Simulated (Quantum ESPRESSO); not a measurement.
The system is TiH2.

```xyz
3
Lattice="-1.5965 1.5965 2.1335 1.5965 -1.5965 2.1335 1.5965 1.5965 -2.1335" Properties=species:S:1:pos:R:3 pbc="T T T"
Ti    0.0000    0.0000    0.0000
H     1.5965    0.0000    1.0668
H     0.0000    1.5965    1.0668
```

- Program: Quantum ESPRESSO 7.5
- Task: single point
- Functional: PBE
- Potentials or basis: SSSP 1.3 efficiency PBE
- Cutoff: 816 eV
- Density cutoff: 6531 eV
- k mesh: 12 × 12 × 12
- Occupations: fermi-dirac, width 0.05 eV
- Spin: no spin polarisation

On this cell: pressure -1.1 GPa; largest force under 0.003 eV/Å; band gap on the k mesh none (metal or under the smearing width).

The same run follows on a disturbed copy (atoms moved at random, drawn with an rms of 0.05 Å):

```
Ti H
1.0
    -1.59650    1.59650    2.13350
     1.59650   -1.59650    2.13350
     1.59650    1.59650   -2.13350
Ti H
1 2
Direct
  0.00394 0.00030 0.98696
  0.26532 0.75788 0.50513
  0.75114 0.25632 0.50780
```

Task: What does the disturbed cell give?

Result: The energy (extrapolated to zero smearing) moves by +4.3 meV/atom; pressure -0.9 GPa; largest force 0.383 eV/Å; band gap on the k mesh none (metal or under the smearing width).

Forces on the atoms (eV/Å):
```
Ti   0.264  0.237 -0.144
H   -0.074 -0.160 -0.052
H   -0.189 -0.077  0.196
```

Stress tensor (GPa, compression positive):
```
-1.83 -0.02  0.47
-0.02  0.18  0.35
 0.47  0.35 -1.04
```

Time and hardware: of two timed runs behind this (PBE single point; inputs of 3 atoms), the shorter took 24 s of wall time and the longer 97 s, on one thread of Intel Xeon 6975P-C (Granite Rapids). Launch command of the longer: `OMP_NUM_THREADS=1 pw.x -in pw.in > pw.out`. The hosts were shared, so the times are rough.
